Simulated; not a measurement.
# What DFT gives for Ba$_{2}$LaNbO$_{6}$

```yaml
crystal:
  lattice:
    - [-3.07846, 3.02609, 4.27428]
    - [3.02654, -3.02609, 4.27428]
    - [3.07846, 3.02609, -4.27428]
  atoms:
    - { symbol: O, position: [0.28000, 0.86200, 0.58200] }
    - { symbol: O, position: [0.72000, 0.13800, 0.41800] }
    - { symbol: Nb, position: [0.50000, 0.00000, 0.50000] }
    - { symbol: La, position: [0.00000, 0.50000, 0.50000] }
    - { symbol: Ba, position: [0.75160, 0.74690, 0.99530] }
    - { symbol: Ba, position: [0.24840, 0.25310, 0.00470] }
    - { symbol: O, position: [0.27100, 0.23400, 0.46300] }
    - { symbol: O, position: [0.22900, 0.76600, 0.03700] }
    - { symbol: O, position: [0.72900, 0.76600, 0.53700] }
    - { symbol: O, position: [0.77100, 0.23400, 0.96300] }
```

Single point with PBE, collinear spin. Cutoff 420 eV, PAW datasets, 4×4×4 Γ-centred k mesh, fermi-dirac filling (width 0.1 eV).

The state carries no moments; the state need not be the lowest.

- Contacts: O–Nb at 1.95 Å: least valence density 0.96 e/Å³ and ELF 0.27 there. La–O at 2.32 Å: least valence density 0.49 e/Å³ and ELF 0.21 there. Ba–O at 2.60 Å: least valence density 0.28 e/Å³ and ELF 0.14 there, a closed-shell (ionic or weak) contact. These are pseudo-fields; inside the PAW spheres they differ from the all-electron ones.
- Charges: Bader charges in e: Ba +1.53, La +2.00, Nb +2.75, O -1.30. In the mean Nb gives up most and O takes most.
- Forces: The largest is on O2 (and as large on other atoms): 1.49 eV/Å, components (0.68, 0.00, 1.32). It makes 138° with the line to a nearest neighbour, Nb3 at 1.95 Å, pointing away from it.
- Electronic structure: The gap is 2.98 eV, direct at the points sampled. A semilocal functional usually gives too small a gap.
- Formation energy: -2.94 eV an atom against the elements' usual phases (free molecules for gases, crystals otherwise, with no correction for O₂ or N₂), so it is bound against them; other compounds may still compete. Relaxing would lower it.

Origin: a database entry at a rescaled volume. Caveats: the input typed no starting moments; f levels without a U or exact exchange are poorly placed.

Run time: the run behind this (10 atoms in its input) took 75 s of wall time on 2 threads of Arm Neoverse V1, with a peak memory of 1 GiB. The command was `dft run input.yaml --threads 2 --pin off --max-ram 5120MiB --backend cpu --events-out ev --progress --plain --runs-dir out`. The host was shared with other jobs. The program was a development build.
